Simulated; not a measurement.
## YAlGe (Cmcm) under several functionals

Plane-wave DFT with scalar-relativistic PAW potentials. The same structure was relaxed (cell and atoms, symmetry kept) in separate runs at each level. No spin polarisation.

| level | cutoff (eV) | k mesh | V (Å³/atom) | a (Å) | b (Å) | c (Å) | B0 (GPa) |
| --- | --- | --- | --- | --- | --- | --- | --- |
| PBE+D3(BJ) | 420 | 10×10×6 | 19.776 | 4.017 | 10.332 | 5.718 | – |
| PBEsol | 420 | 10×10×6 | 19.814 | 4.024 | 10.321 | 5.726 | 88 |
| r2SCAN | 500 | 10×10×6 | 20.265 | 4.033 | 10.465 | 5.762 | 88 |

Question: Where does PBE (420 eV, k mesh 10×10×6) fall?

Answer: V (Å³/atom) 20.512, a (Å) 4.065, b (Å) 10.460, c (Å) 5.789. Its volume is the largest of the set. The usual order of volumes, PBEsol < PBE, holds here (19.814, 20.512 Å³/atom). As a rule PBEsol, built on the gradient expansion of slowly varying densities, lies between LDA and PBE; PBE's stronger gradient term for exchange weakens bonds. Adding D3 to PBE changes the volume by -3.6 %; the term is attractive, so it pulls cells in. In metals the pairwise form ignores screening by the conduction electrons, so it can pull in too far. r2SCAN lies 1.2 % under PBE in volume. B0 goes from 88.1 to 87.7 GPa as the volume grows by 2.3 %; on one curve with B' = 4.3 the volume alone, B ∝ V^(−B'), would give 80.0 GPa, and the rest of the difference is the functional's own stiffness.

Cost: 15 of the runs behind this (inputs of 6 atoms) took 65 s to 4.8 min of wall time each (median 2.1 min), on one thread of Arm Neoverse V1 (where recorded). Among them: PBE cell relaxation, 65 s; PBEsol fixed-volume relaxation (7 runs), 1.7 to 2.1 min each; PBEsol cell relaxation, 3.1 min; r2SCAN cell relaxation, 4.7 min. This isn't a like-for-like benchmark. Some hosts were shared with other jobs. The program was a development build.
